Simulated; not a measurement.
## TiO: a faulty run and its cure

Someone meant to compute TiO with PBEsol, plane waves and PAW and wrote this input.

```yaml
crystal:
  lattice:
    - [5.7277597127, -1.0e-10, 0.0]
    - [-2.8638798563, 4.960385418, 0.0]
    - [0.0, 0.0, 6.1183687122]
  atoms:
    - { symbol: Ti, position: [0.6666666667, 0.3333333333, 0.0] }
    - { symbol: O, position: [0.0, 0.0, 0.5] }
basis:
  ecutwfc: 420
kpoints:
  mp_grid: { grid: [6, 6, 4] }
hamiltonian:
  xc: pbesol
scf:
  occupations: { method: gaussian, width: 0.1 }
  max_iter: 100
output:
  forces: true
  stress: true
  eigenvalues: true
```

Command:

```bash
dft run input.yaml --threads 1 --pin off --max-ram 2560MiB --backend cpu --events-out ev --progress --plain --runs-dir out
```

Output, shortened (HF is the Harris–Foulkes energy, dr2 the density residual in eV):

```text
Bands: 13, of which v1, the nominal top of the filled ones, is band 9 counted from 1 (8 counted from 0)
Symmetry: 12 space group operations
Space group: P-6m2 (ITA 187), of the structure as read, at distance tolerance 5.6e-5 Å
k-points: 21 of 144 (time reversal used)
PAW frozen core: Ti, regenerated for the run's functional, and the local potential with it (the file was generated under x = pbe(κ = 0.804, μ = 0.2195), c = pbe(β = 0.0667))
PAW frozen core: O, regenerated for the run's functional, and the local potential with it (the file was generated under x = pbe(κ = 0.804, μ = 0.2195), c = pbe(β = 0.0667))
Initial density: superposition of atomic densities, corrected by the library's trained network
SCF iter   1: HF=-3022.998601 eV  Δρ=5.72e-2  dr2=1.31e1
automatic band count: the SCF goes on with 17 bands, as 13 were too few: the levels above may hold too much charge
SCF iter   2: HF=-3027.555259 eV  Δρ=2.53e-1  dr2=2.28e2  recentre
SCF iter   3: HF=-3022.793613 eV  Δρ=4.64e-2  dr2=8.24e0
SCF iter   4: HF=-3022.622703 eV  Δρ=1.81e-2  dr2=1.11e0
   ...
SCF iter  13: HF=-3022.624589 eV  Δρ=3.97e-5  dr2=4.71e-6
SCF iter  14: HF=-3022.624602 eV  Δρ=1.31e-5  dr2=1.88e-7
SCF iter  15: F=-3022.624602 eV  HF=-3022.624603 eV  Δρ=5.23e-6  dr2=4.43e-8
SCF 1 converged in 15 iterations: F = -3022.624602 eV  dr2 = 4.43e-8
SCF converged after 15 iterations
Free energy (F): -3022.624602 eV
E sigma→0 (E₀):  -3022.550278 eV
Entropy (-TS):   -0.148649 eV (-74.324 meV/atom)
Fermi energy:    -2.246332 eV
--- Forces (eV/Å), atoms counted from 1 ---
  atom   1  Ti     0.00000000    -0.00000000     0.00000000
  atom   2  O      0.00000000     0.00000000     0.00000000
--- Stress (GPa, compression-positive) ---
       -2.585249       0.000000       0.000000
       -0.000000      -2.585249       0.000000
        0.000000       0.000000      -4.140484
  P = ⅓ Tr σ = -3.1037 GPa (-31.037 kbar)
```

Question: Which fault does the input hold?
A. Starting moments far too small
B. Too few SCF iterations allowed
C. A Hubbard U on a shell that the atom lacks
D. An unconverged density accepted at the iteration limit
E. Lattice vectors in bohr read as angstrom

Answer: E. Every length is 1.89 times too long, so the atoms are nearly free. The cure is the vectors in angstrom.

Fix (which also takes the mesh and iteration limit of the reference run):

```diff
 crystal:
   lattice:
-    - [5.7277597127, -1.0e-10, 0.0]
-    - [-2.8638798563, 4.960385418, 0.0]
-    - [0.0, 0.0, 6.1183687122]
+    - [3.0309987015, 0.0, 0.0]
+    - [-1.5154993507, 2.6249218743, 0.0]
+    - [0.0, 0.0, 3.2377]
 kpoints:
-  mp_grid: { grid: [6, 6, 4] }
+  mp_grid: { grid: [18, 18, 14] }
 scf:
-  max_iter: 100
```

Result of the mended run: no gap, a pressure of -40.40 GPa. The faulty run's energy lay 6.81 eV per atom higher.

The mended run took 12 s on 1 thread of Intel(R) Xeon(R) Platinum 8259CL CPU @ 2.50GHz (Skylake/Cascade Lake) (shared host), peak memory 0.48 GiB.

This form isn't the usual stable structure of the compound.